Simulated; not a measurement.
## ScCu under strains and displacements

All numbers below come from DFT PBEsol, scalar-relativistic, plane waves, PAW.

Settings: cutoff 420 eV, Γ-centred mesh 14×14×14 on the computed 2-atom cell, Gaussian smearing of 0.10 eV; no spin polarisation.

Reference cell:

```
Sc Cu
1.0
     3.25600    0.00000    0.00000
     0.00000    3.25600    0.00000
     0.00000    0.00000    3.25600
Sc Cu
1 1
Direct
  0.50000 0.50000 0.50000
  0.00000 0.00000 0.00000
```

Each variant moves atoms of this cell by the vectors given, if any (Å), and then applies a symmetric strain (tensor components, Cartesian axes). The reference cell isn't relaxed at this level. Energies are per atom at zero smearing, counted from the lowest variant. Pressure is positive in compression.

1. strain (xx yy zz yz xz xy, %) -0.10 -0.10 -0.10 0.00 0.00 0.00
2. strain (xx yy zz yz xz xy, %) -3.65 -3.65 -3.65 0.00 0.00 0.00
3. strain (xx yy zz yz xz xy, %) -2.10 -2.10 -2.10 0.00 0.00 0.00
4. strain (xx yy zz yz xz xy, %) -1.26 -1.26 -1.26 0.00 0.00 0.00

| result | ΔE (meV/atom) | P (GPa) |
| --- | --- | --- |
| A | 0.0 | -0.50 |
| B | 7.9 | -3.65 |
| C | 2.0 | 2.10 |
| D | 24.8 | 7.76 |

(1) Which variant gave which result?

Answers

(1) A is 4, B is 1, C is 3, D is 2. The pressure falls as the cell grows: from the smallest volume to the largest the variants are 2, 3, 4, 1.

Time and hardware: 4 timed runs behind this (PBEsol single point; inputs of 2 atoms) took 2.4 to 2.9 s of wall time each, on one thread (processor not recorded). Launch command: `dft run input.yaml --threads 1 --pin off --max-ram 1331MiB --backend cpu --events-out ev --progress --plain --runs-dir out`. The program was a development build.
